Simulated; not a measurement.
# LuAl3 (Pm-3m): equation of state

How stiff is LuAl3 in PBEsol, and what volume does it want? The cell is scaled to several volumes.

Everything below comes from runs of the program. Logs are shortened: lines on timing, memory, paths and dates and some standing lists are left out, and cuts for length are marked.

## 1. The crystal as given

The structure is cubic, space group Pm-3m (No. 221). Conventional cell: a = 4.169 Å, b = 4.169 Å, c = 4.169 Å, α = 90.00°, β = 90.00°, γ = 90.00°. Lu (site symmetry m-3m) has 12 Al at 2.95 Å as nearest neighbours. Al (site symmetry 4/mmm) is surrounded by 4 Lu at 2.95 Å and 8 Al at 2.95 Å.

The cell comes from a database or a generator and needn't be the stable form of this composition.

## 2. Equation of state, PBEsol

Potentials or basis: all-electron LAPW, scalar-relativistic.

No new run: the results of the series are fitted here.

Results:

```yaml
Equilibrium_volume: 17.78 Å³/atom
Bulk_modulus: 87 GPa
Pressure_derivative_of_the_bulk_modulus: 4.5
```

Energy against volume, from the lowest point:
| volume (Å³/atom) | energy (meV/atom) |
| --- | --- |
| 17.022 | 9.42 |
| 17.385 | 2.46 |
| 17.747 | 0.00 |
| 18.109 | 1.57 |
| 18.471 | 6.76 |
| 18.833 | 15.17 |
| 19.195 | 26.47 |

The run has no spin-orbit coupling, so splittings on Lu are missing.

Timing: the PBEsol equation of state behind this (4 atoms in its input) needed 46 s (wall time) on 2 threads of Arm Neoverse V2. The host was shared, so the time is rough. The program was a development build.
